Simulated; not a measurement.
Set up this calculation, as the native input.

* Task: single point
* Functional: PBE
* Potentials or basis: built-in PAW
* Cutoff: 420 eV (not typed: the program's choice for these potentials)
* k mesh: 7 × 7 × 7
* Occupations: gaussian, width 0.014 eV
* Spin: no spin polarisation

Al2O3:

```
Al O
1.0
     2.39880    1.38495    4.46271
    -2.39880    1.38495    4.46271
     0.00000   -2.76990    4.46271
Al O
4 6
Direct
  0.69320 0.69320 0.69320
  0.30680 0.30680 0.30680
  0.50000 0.50000 0.50000
  0.00000 0.00000 0.00000
  0.10797 0.39604 0.72036
  0.27964 0.89203 0.60396
  0.60396 0.27964 0.89203
  0.39604 0.72036 0.10797
  0.72036 0.10797 0.39604
  0.89203 0.60396 0.27964
```

Measurements of this composition are mostly on another form, of space group No. 167.

These files were run (other wordings do the same):

input.yaml

```yaml
crystal:
  lattice:
    - [2.3988000139, 1.3849478338, 4.4627087]
    - [-2.3988000139, 1.3849478338, 4.4627087]
    - [0.0, -2.7698956675, 4.4627087]
  atoms:
    - { symbol: Al, position: [0.69319815, 0.69319815, 0.69319815] }
    - { symbol: Al, position: [0.30680185, 0.30680185, 0.30680185] }
    - { symbol: Al, position: [0.5, 0.5, 0.5] }
    - { symbol: Al, position: [0.0, 0.0, 0.0] }
    - { symbol: O, position: [0.10797252, 0.39603771, 0.72036147] }
    - { symbol: O, position: [0.27963853, 0.89202748, 0.60396229] }
    - { symbol: O, position: [0.60396229, 0.27963853, 0.89202748] }
    - { symbol: O, position: [0.39603771, 0.72036147, 0.10797252] }
    - { symbol: O, position: [0.72036147, 0.10797252, 0.39603771] }
    - { symbol: O, position: [0.89202748, 0.60396229, 0.27963853] }
hamiltonian:
  xc: pbe
  pseudopotentials: { kind: paw }
kpoints:
  mp_grid: { grid: [7, 7, 7] }
scf:
  occupations: { method: gaussian, width: 0.014 }
output:
  forces: true
  stress: true
  eigenvalues: true
```

Potentials or basis: built-in PAW.

Launch:

```bash
$ dft run input.yaml --threads 4 --pin off --max-ram 11264MiB --backend cpu --events-out ev --progress --plain --runs-dir out
```

It gave:

```json
{"Pressure": "8.0 GPa", "Largest force": "0.249 eV/Å", "Band gap on the k mesh": "6.07 eV, indirect (least direct gap 6.09 eV)"}
```

Caveat: odd divisions of the mesh miss points on the zone boundary, where band edges often lie, so the gap on the mesh can be too wide; the pressure holds a Pulay correction of +0.8 GPa for the finite cutoff.

It took 2.4 s on 4 threads of Arm Neoverse V2 (shared host), peak memory 0.45 GiB.
